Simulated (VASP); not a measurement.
# Si (P6_3/mmc) in VASP: a series of runs, part 2 of 2

VASP 6.6.1.

**5. Relaxation of shape and atoms at fixed volume, PBEsol (a relaxed cell with its volume scaled by 1.02)**

The input, INCAR:

```
PREC = Accurate
ENCUT = 600
EDIFF = 1E-7
ISMEAR = 1
SIGMA = 0.1
LREAL = F
LASPH = T
NELM = 80
ALGO = Fast
ISIF = 4
LWAVE = F
LCHARG = F
GGA = PS
IBRION = 2
NSW = 40
EDIFFG = -0.01
```

The input, KPOINTS:

```
regular mesh
0
Gamma
  18 18 8
```

The input, POSCAR:

```
Si                                      
1.0
    2.6875452897      0.0000000000      0.0000000000
   -1.3437726449      2.3274824948      0.0000000000
    0.0000000000      0.0000000000      4.5523561571
  Si            
     2
Direct
     0.3333333300000021    0.6666666699999979    0.2500000000000000
     0.6666666699999979    0.3333333300000021    0.7500000000000000
```

Potentials or basis: VASP PAW PBE potentials, release 64 (Si).

On the command line:

```console
$ cat potpaw_PBE.64/Si/POTCAR > POTCAR
$ mpirun -np 1 vasp_std > vasp.out
```

OUTCAR:

```text
PREC = Accurate
   ENCUT = 600
   EDIFF = 1E-7
   ISMEAR = 1
   LREAL = F
   LASPH = T
   NELM = 80
   ISIF = 4
   GGA = PS
   IBRION = 2
   NSW = 40
   EDIFFG = -0.01

 ion  position               nearest neighbor table
   1  0.333  0.667  0.250-   2 2.75   2 2.75   2 2.75   2 2.75   2 2.75   2 2.75
   2  0.667  0.333  0.750-   1 2.75   1 2.75   1 2.75   1 2.75   1 2.75   1 2.75

  LATTYP: Found a hexagonal cell.
 ALAT       =     2.6875452897
 C/A-ratio  =     1.6938714203

  Lattice vectors:

 A1 = (   2.6875452897,   0.0000000000,   0.0000000000)
 A2 = (  -1.3437726449,   2.3274824948,   0.0000000000)
 A3 = (   0.0000000000,   0.0000000000,   4.5523561571)

Analysis of symmetry for initial positions (statically):
=====================================================================
 Subroutine PRICEL returns:
 Original cell was already a primitive cell.

 Routine SETGRP: Setting up the symmetry group for a
 hexagonal supercell.

 Subroutine GETGRP returns: Found 24 space group operations
 (whereof 12 operations were pure point group operations)
 out of a pool of 24 trial point group operations.

The static configuration has the point symmetry D_3d.
 The point group associated with its full space group is D_6h.

Analysis of symmetry for dynamics (positions and initial velocities):
=====================================================================
 Subroutine PRICEL returns:
 Original cell was already a primitive cell.

 Routine SETGRP: Setting up the symmetry group for a
 hexagonal supercell.

 Subroutine GETGRP returns: Found 24 space group operations
 (whereof 12 operations were pure point group operations)
 out of a pool of 24 trial point group operations.

The dynamic configuration has the point symmetry D_3d.
 The point group associated with its full space group is D_6h.

 Subroutine INISYM returns: Found 24 space group operations
 (whereof 12 operations are pure point group operations),
 and found     1 'primitive' translations

----------------------------------------------------------------------------------------

                                     Primitive cell

  volume of cell :      28.4760

  direct lattice vectors                    reciprocal lattice vectors
     2.687545290  0.000000000  0.000000000     0.372086753  0.214824387  0.000000000
    -1.343772645  2.327482495  0.000000000     0.000000000  0.429648774  0.000000000
     0.000000000  0.000000000  4.552356157     0.000000000  0.000000000  0.219666468

  length of vectors
     2.687545290  2.687545290  4.552356157     0.429648774  0.429648774  0.219666468

  position of ions in fractional coordinates (direct lattice)
     0.333333330  0.666666670  0.250000000
     0.666666670  0.333333330  0.750000000

  ion indices of the primitive-cell ions
   primitive index   ion index
                 1           1
                 2           2

----------------------------------------------------------------------------------------

 KPOINTS: regular mesh

Automatic generation of k-mesh.
 Grid dimensions read from file:
 generate k-points for:   18   18    8

 Generating k-lattice:

  Cartesian coordinates                     Fractional coordinates (reciprocal lattice)
     0.020671486  0.011934688  0.000000000     0.055555556  0.000000000  0.000000000
     0.000000000  0.023869376  0.000000000     0.000000000  0.055555556  0.000000000
     0.000000000  0.000000000  0.027458309     0.000000000  0.000000000  0.125000000

  Length of vectors
     0.023869376  0.023869376  0.027458309

  Shift w.r.t. Gamma in fractional coordinates (k-lattice)
     0.000000000  0.000000000  0.000000000

 Subroutine IBZKPT returns following result:
 ===========================================

 Found    185 irreducible k-points:

 Following reciprocal coordinates:
            Coordinates               Weight
  0.000000  0.000000  0.000000      1.000000
  0.055556 -0.000000  0.000000      6.000000
  0.111111 -0.000000  0.000000      6.000000
  0.166667 -0.000000  0.000000      6.000000
  0.222222 -0.000000  0.000000      6.000000
  0.277778  0.000000  0.000000      6.000000
[... 16 lines left out ...]
  0.333333  0.111111  0.000000     12.000000
  0.388889  0.111111  0.000000     12.000000
 [... further k-points ...]
   k-points           NKPTS =    185   k-points in BZ     NKDIM =    185   number of bands    NBANDS=      8
   number of dos      NEDOS =    301   number of ions     NIONS =      2
   total plane-waves  NPLWV =  20736
   dimension x,y,z NGX =    24 NGY =   24 NGZ =   36
   dimension x,y,z NGXF=    48 NGYF=   48 NGZF=   72
   ions per type =               2
   NGX,Y,Z   is equivalent  to a cutoff of  14.85, 14.85, 13.15 a.u.
   NGXF,Y,Z  is equivalent  to a cutoff of  29.69, 29.69, 26.29 a.u.
 SYSTEM =  unknown system
   PREC   = accura    normal or accurate (medium, high low for compatibility)
   ISTART =      0    job   : 0-new  1-cont  2-samecut
   ICHARG =      2    charge: 1-file 2-atom 10-const
   ISPIN  =      1    spin polarized calculation?
   LNONCOLLINEAR =      F non collinear calculations
   LSORBIT =      F    spin-orbit coupling
   LASPH  =      T    aspherical Exc in radial PAW
   ENCUT  =  600.0 eV  44.10 Ry    6.64 a.u.   5.37  5.37  9.09*2*pi/ulx,y,z
   NELM   =     80;   NELMIN=  2; NELMDL= -5     # of ELM steps
   EDIFF  = 0.1E-06   stopping-criterion for ELM
   LREAL  =      F    real-space projection
   EDIFFG = -.1E-01   stopping-criterion for IOM
   NSW    =     40    number of steps for IOM
   IBRION =      2    ionic relax: 0-MD 1-quasi-New 2-CG
   NFREE  =      1    steps in history (QN), initial steepest desc. (CG)
   ISIF   =      4    stress and relaxation
   ISYM   =      2    0-nonsym 1-usesym 2-fastsym
   POTIM  = 0.5000    time-step for ionic-motion
   TEBEG  =    0.0;   TEEND  =   0.0 temperature during run
   PSTRESS=    0.0 pullay stress
   NELECT =       8.0000    total number of electrons
   NUPDOWN=      -1.0000    fix difference up-down
   EMIN   =  10.00;   EMAX   =-10.00  energy-range for DOS
   EFERMI =   0.00;   METHOD = LEGACY
   ISMEAR =     1;   SIGMA  =   0.10  broadening in eV -4-tet -1-fermi 0-gaus
   EFERMI_NEDOS =   21; number of points for ismear=-14 and -15
   IALGO  =     68    algorithm
   IMIX   =      4    mixing-type and parameters
     AMIX     =   0.40;   BMIX     =  1.00
     AMIX_MAG =   1.60;   BMIX_MAG =  1.00
  volume/ion in A,a.u.               =      14.24        96.08
  Fermi-wavevector in a.u.,A,eV,Ry     =   1.072207  2.026178 15.641639  1.149628
  Thomas-Fermi vector in A             =   2.207970
   LORBIT       =      0    0 simple, 1 ext, 2 COOP (PROOUT), +10 PAW based schemes
   GGA     = PS    functional components
   LHFCALC =     F    Hartree Fock is set to
   AEXX    =    0.0000 exact exchange contribution
   IVDW    =     0    specifies the selected vdW correction
   LEPSILON=     F    determine dielectric tensor
   LRPA    =     F    only Hartree local field effects (RPA)
 conjugate gradient relaxation of ions
 non-spin polarized calculation
 RMM-DIIS sequential band-by-band and
 Methfessel and Paxton  Order N= 1 SIGMA  =   0.10
  energy-cutoff  :      600.00
  volume of cell :       28.48
 maximum number of plane-waves:       972
 NGX is ok and might be reduce to    24
   NGX = 11   NGY = 11   NGZ = 19

 number of electron       8.0000000 magnetization

 Free energy of the ion-electron system (eV)
  ---------------------------------------------------
  ext. energy  EPLUGINS =         0.00000000
  ---------------------------------------------------
  free energy    TOTEN  =       -10.74702114 eV

  energy without entropy =      -10.74704347  energy(sigma->0) =      -10.74702858

 E-fermi :  10.3450     XC(G=0): -11.3104

 val. band max:       10.2955740116   @ k =   0.3889   0.1111   0.0000
 cond. band min:      10.3590626622   @ k =   0.2222   0.1111   0.3750
 fundamental gap:      0.0634886505
 Fermi energy:        10.3450231763

 k-point     1 :       0.0000    0.0000    0.0000
  band No.  band energies     occupation
      1      -4.2721      2.00000
      2       2.1678      2.00000
      3       3.1120      2.00000
      4      19.2014      0.00000
      5      19.2014      0.00000
      6      20.5140      0.00000
      7      20.5195      0.00000
      8      20.9137      0.00000
[... 243 lines left out ...]
 k-point    24 :       0.3889    0.1111    0.0000
  band No.  band energies     occupation
      1       1.1841      2.00000
      2       4.1230      2.00000
      3       7.5213      2.00000
      4       8.2067      2.00000
      5      10.2956      1.73411
      6      11.1726     -0.00000
      7      11.3866     -0.00000
      8      16.8159      0.00000

 [... further k-points ...]
[... 5 lines left out ...]
  --------------------------------------------------------------------------------------
  -------------------------------------------------------------------------------------
  Total       -0.3288639     -0.3288639     -0.3277879      0.0000000      0.0000000      0.0000000
  in kB      -18.5032661    -18.5032661    -18.4427231      0.0000000      0.0000000      0.0000000
  external PRESSURE =     -18.4830851 kB  Pullay stress =       0.0000000 kB

 VOLUME and BASIS-vectors are now :
 -----------------------------------------------------------------------------
  energy-cutoff  :      600.00
  volume of cell :       28.48
      direct lattice vectors                 reciprocal lattice vectors
     2.687545290  0.000000000  0.000000000     0.372086753  0.214824387  0.000000000
    -1.343772645  2.327482495  0.000000000     0.000000000  0.429648774  0.000000000
     0.000000000  0.000000000  4.552356157     0.000000000  0.000000000  0.219666468

 POSITION                                       TOTAL-FORCE (eV/Angst)
 -----------------------------------------------------------------------------------
     -0.00000      1.55166      1.13809        -0.000000      0.000000      0.000000
      1.34377      0.77583      3.41427         0.000000     -0.000000      0.000000
 -----------------------------------------------------------------------------------
    total drift:                               -0.000000      0.000000     -0.000000

  FREE ENERGIE OF THE ION-ELECTRON SYSTEM (eV)
  ---------------------------------------------------
  free  energy   TOTEN  =       -10.7470211377 eV

  energy  without entropy=      -10.7470434659  energy(sigma->0) =      -10.74702858

 reached required accuracy - stopping structural energy minimisation
```

OSZICAR:

```text
N       E                     dE             d eps       ncg     rms          rms(c)
DAV:   1     0.594091417798E+01    0.59409E+01   -0.38971E+03  2960   0.947E+02
DAV:   2    -0.105605508700E+02   -0.16501E+02   -0.15972E+02  4360   0.829E+01
DAV:   3    -0.107981918748E+02   -0.23764E+00   -0.23327E+00  4144   0.112E+01
DAV:   4    -0.107988671868E+02   -0.67531E-03   -0.67529E-03  4224   0.598E-01
DAV:   5    -0.107988686125E+02   -0.14257E-05   -0.14253E-05  4088   0.201E-02    0.403E+00
RMM:   6    -0.107653893924E+02    0.33479E-01   -0.87187E-03  2960   0.614E-01    0.227E+00
RMM:   7    -0.107470077164E+02    0.18382E-01   -0.18573E-02  2960   0.909E-01    0.140E-01
RMM:   8    -0.107470217058E+02   -0.13989E-04   -0.88833E-04  2960   0.305E-01    0.522E-02
RMM:   9    -0.107470256012E+02   -0.38954E-05   -0.98065E-05  2962   0.101E-01    0.113E-02
RMM:  10    -0.107470227871E+02    0.28141E-05   -0.17767E-05  2961   0.398E-02    0.202E-02
RMM:  11    -0.107470216805E+02    0.11066E-05   -0.14017E-06  2954   0.109E-02    0.246E-03
RMM:  12    -0.107470212120E+02    0.46851E-06   -0.37783E-07  2392   0.449E-03    0.674E-03
RMM:  13    -0.107470211377E+02    0.74342E-07   -0.48872E-08  2143   0.189E-03
   1 F= -.10747021E+02 E0= -.10747029E+02  d E =-.107470E+02
```

Run time: 23 s. Hardware: 1 thread of Intel Xeon Platinum 8488C (Sapphire Rapids), shared host; peak memory 0.17 GiB.

What came out:

| Quantity | Value |
| --- | --- |
| Free energy | -10.7470 eV |
| Pressure after relaxing | -1.8 GPa |
| Band gap on the k mesh | none (metal or under the smearing width) |

Final structure:
```xyz
2
Lattice="2.6875 0.0000 0.0000 -1.3438 2.3275 0.0000 0.0000 0.0000 4.5524" Properties=species:S:1:pos:R:3 pbc="T T T"
Si    0.0000    1.5517    1.1381
Si    1.3438    0.7758    3.4143
```

Caveat: the relaxation stopped at its first step, so nothing moved; the PAW data sets were made with another functional, which shifts forces and pressure a little.

**6. Summary**

| cell | gap on the mesh (eV) | pressure (GPa) |
| --- | --- | --- |
| atoms relaxed at fixed volume from: a relaxed cell with its volume scaled by 0.96 | none | 4.4 |
| atoms relaxed at fixed volume from: a relaxed cell with its volume scaled by 0.98 | none | 2.1 |
| atoms relaxed at fixed volume | none | 0.0 |
| atoms relaxed at fixed volume from: a relaxed cell with its volume scaled by 1.02 | none | -1.8 |

Alike in all rows: task relaxation of shape and atoms at fixed volume; level PBEsol; potentials or basis VASP PAW PBE potentials, release 64 (Si); no spin polarisation; k mesh 18 × 18 × 8; cutoff (eV) 600; smearing methfessel-paxton 0.1 eV.

Caveats: the PAW data sets were made with another functional, which shifts forces and pressure a little; the relaxation stopped at its first step, so nothing moved (some runs).

Absolute energies hang on the potentials; compare differences alone.
